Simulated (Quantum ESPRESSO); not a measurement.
**BiO under changes of volume**

One of the cells (21.630 Å³/atom); the others are scaled copies at fixed shape and fractional positions:

```
CELL_PARAMETERS angstrom
1.99990 1.15464 3.12233
-1.99990 1.15464 3.12233
0.00000 -2.30928 3.12233
ATOMIC_POSITIONS crystal
Bi 0.00727 0.00727 0.00727
O 0.26773 0.26773 0.26773
```

The cell comes from a database or a generator and needn't be the stable form of this composition.

```yaml
Program: Quantum ESPRESSO 7.5
Functional: PBE
Potentials_or_basis: SSSP 1.3 efficiency PBE
Cutoff: 748 eV
Density_cutoff: 5987 eV
k_mesh: 8 × 8 × 8
Occupations: fermi-dirac, width 0.05 eV
Spin: no spin polarisation
```

```tsv
volume (Å³/atom)	energy over the lowest point (meV/atom)	pressure (GPa)
20.332	24.81	5.9
20.765	?	?
21.197	3.26	1.9
21.630	0.00	0.2
22.063	1.07	-1.3
22.495	6.02	-2.7
22.928	14.44	-3.9
```

What does the run at 20.765 Å³/atom give?

Energy over the lowest point 11.34 meV/atom; pressure 3.8 GPa.

Worked out: A Birch-Murnaghan fit of order 3 (a polynomial in V^(-2/3)) to the other rows has its minimum at 21.73 Å³/atom with B0 = V·E''(V) = 78 GPa and B' = 4.5 at fixed shape and positions, which overstates the stiffness. It gives 11.33 meV/atom at 20.765 Å³/atom, against the run's 11.34, and -dE/dV = 4.0 GPa, against 3.8.

Energies are extrapolated to zero smearing.

Caveats: an odd number of electrons without spin polarisation forces a metal; a magnetic or distorted state may lie lower.

Timing: 7 timed runs behind this (PBE single point; inputs of 2 atoms) needed 20 to 23 s of wall time each (median 21 s), on 2 MPI ranks of AMD EPYC 7R43 (Zen 3). Launch command: `OMP_NUM_THREADS=1 mpirun -n 2 pw.x -nk 2 -in pw.in > pw.out`. The hosts were shared with other jobs.
